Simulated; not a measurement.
Runs of the program on CsI. The structure is cubic, space group Pm-3m (No. 221). Conventional cell: a = 4.567 Å, b = 4.567 Å, c = 4.567 Å, α = 90.00°, β = 90.00°, γ = 90.00°. Cs (site symmetry m-3m) is surrounded by 8 I at 3.95 Å. I (site symmetry m-3m) is surrounded by 8 Cs at 3.95 Å.

```tsv
task	level	potentials or basis	spin	cell	cutoff (eV)	points for each segment of the path	gap on the mesh (eV)	pressure (GPa)
single point	PBE	built-in PAW	off	as given	800	-	3.89	0.8
relaxation of cell and atoms	r2SCAN	built-in PAW	off	relaxed	500	-	(b)	0.0
band structure	LDA	built-in PAW	off	as given	420	14	(a)	-1.4
band structure	PBEsol	built-in PAW	SOC, no magnetisation	as given	420	14	3.47	-0.4
band structure	PBE	built-in PAW polarizable	off	as given	420	14	3.89	0.8
```

Alike in all rows: k mesh 6 × 6 × 6; smearing fermi-dirac 0.05 eV.

Q: Estimate the missing entries.

A: (a) 3.53; (b) 4.52.

Caveats: spin-orbit coupling is left out, which moves the levels of the heavy elements (some runs); the PAW data sets come from PBE, with cores solved anew for the run's functional, which leaves a small shift of forces and pressure (some runs); the plane-wave basis is chosen anew once the cell has moved, so the energies of steps on either side of that aren't comparable (some runs).

A k mesh can miss the band edges, and rows without SOC leave out spin-orbit coupling on Cs, I.

Wall-clock times with 2 atoms in the input: PBE single point, 2.3 s; PBE band structure, 2.4 s; LDA band structure, 3 s; r2SCAN cell relaxation, 8.9 s; PBEsol band structure with spin-orbit coupling, 19 s. They ran on 2 threads of Arm Neoverse V2. The times give a sense of scale, and aren't a controlled comparison. The hosts were shared, and the program was a development build.
